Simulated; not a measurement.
**MoW: convergence with ecutfock ratio**

Input of the first run (ecutfock ratio 1); the others differ in this setting and in those tied to it:

Contents of input.yaml:

```yaml
crystal:
  lattice:
    - [1.5792827, -2.23429939, 0.0]
    - [1.5792827, 2.23429939, 0.0]
    - [0.0, 0.0, 4.48659404]
  atoms:
    - { symbol: W, position: [0.5, 0.5, 0.5] }
    - { symbol: Mo, position: [0.0, 0.0, 0.0] }
hamiltonian:
  xc: hse06
  pseudopotentials: { kind: paw, level: accurate }
kpoints:
  mp_grid: { grid: [5, 5, 3] }
scf:
  occupations: { method: gaussian, width: 0.1 }
  exx: { ecutfock_ratio: 1 }
output:
  forces: true
  stress: true
  eigenvalues: true
```

Potentials or basis: built-in PAW earlier set.

Run with:

```bash
$ dft run input.yaml --threads 2 --pin off --max-ram 5632MiB --backend cpu --events-out ev --progress --plain --runs-dir out
```

The cell comes from a database or a generator and needn't be the stable form of this composition.

Hardware: 2 threads of AMD EPYC 9R45 96-Core Processor (Zen 5), on a shared host.

Problem. The values tried are 1, 2, 3, 4, loosest first. From which on does the energy stay within 1 meV/atom of the tightest run that finished?

Solution. From 2 on.

```csv
ecutfock ratio,"energy less the tightest run, at zero smearing (meV/atom)",SCF cycles,CPU time (s),peak memory (GiB)
1,1.32,21,32,1.5
2,0.00,21,37,1.7
3,0.00,21,39,1.9
4,0.00,21,44,1.9
```

The tightest run that finished is the yardstick and may itself not be fully converged.

Caveat, for the tightest run too: the k mesh is coarse (spacing up to 0.49 Å⁻¹), so the values aren't converged, least of all with exact exchange. The run has no spin-orbit coupling, so splittings on W are missing.
